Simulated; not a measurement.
Level of theory: DFT r2SCAN, scalar-relativistic, plane waves, PAW. All cells share a 500 eV cutoff and Γ-centred k meshes spaced at most 0.3 Å⁻¹ (0.19 for metals, 2π included).

Temperature and zero-point effects are left out. Only the structures computed here compete, so a lower one can exist. For metals, differences of a few meV/atom aren't resolved. Spin–orbit coupling is left out. No run is spin-polarised.

**Question.** Which is lower for TaGa₃, the BiF3 (D0_3) or the TiAl3 (D0_22) structure, and by how much?

**Answer.** The TiAl3 (D0_22) structure, by 680 meV/atom. It takes 15.6 Å³/atom against 16.8.

Run times: 5 of the runs behind this (r2SCAN cell relaxation) took 24 s to 7.8 min of wall time each (median 2.5 min), on 1 to 4 threads of Arm Neoverse V1 or Arm Neoverse V2 (where recorded). Some shared hosts; development build.
